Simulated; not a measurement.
## VRe: enthalpy against pressure

VRe, Cmmm, a = 3.041 Å, b = 4.379 Å, c = 4.247 Å. The structure is a Materials Project entry; whether it is the stable form wasn't checked. The program: PBE, PAW, 420 eV, Γ-centred 16×16×10 mesh on 2 atoms, Gaussian smearing 0.10 eV; no spin polarisation. Cell and atoms are relaxed at each pressure, and no other structure is tried, so the rows at high pressure may lie past a change of phase. y is the enthalpy over the state at zero pressure; there V0 = 14.141 Å³/atom. The pressures are the targets, met within 0.03 GPa.

```tsv
P (GPa)	y (eV/atom)
-1.0	-0.0884
0.0	0.0000
1.0	0.0881
4.0	0.3506
12.0	1.0382
25.0	?
50.0	4.1123
90.0	7.0876
```

Problem. Fit y = c1 P + c2 P² + c3 P³ to the other rows, say what c1 and c2 mean, and predict the missing value.

Solution. Least squares on the rows shown. y = 0.088084 P − 0.00013311 P² + 3.2677×10⁻⁷ P³. Since dH/dP = V, c1 is V0: 0.088084 eV/GPa × 160.2 = 14.111 Å³ against 14.141; c2 = −V0/(2B0) gives B0 = 331 GPa, where a Birch–Murnaghan fit to the volumes of the same runs (not shown) gives 283 GPa: a cubic over this range folds the higher terms into c2. At P = 25.0 the fit asked for gives 2.1240 eV/atom. The run gave 2.1217 eV/atom, so the fit is 0.0023 eV/atom too high, 0.032 % of the span of the series, against an rms of 0.0002 eV/atom on the fitted rows. With a term in P⁴ added, a fit to the same known rows predicts 2.1219 eV/atom, so most of the miss is curvature that the known rows already hold.

The mesh isn't the same in all rows (16×16×10, 18×18×10). Spin–orbit coupling is left out, which can shift energies with elements as heavy as these.

Cost: 8 of the runs behind this (inputs of 2 atoms) took 24 to 72 s of wall time each (median 51 s), on one thread of Arm Neoverse V2 (where recorded). For example: PBE cell relaxation, 72 s. Launch command of the longest: `dft run input.yaml --threads 1 --pin off --max-ram 2560MiB --backend cpu --events-out ev --progress --plain --runs-dir out`. Some hosts were shared, so the times are rough. The program was a development build.
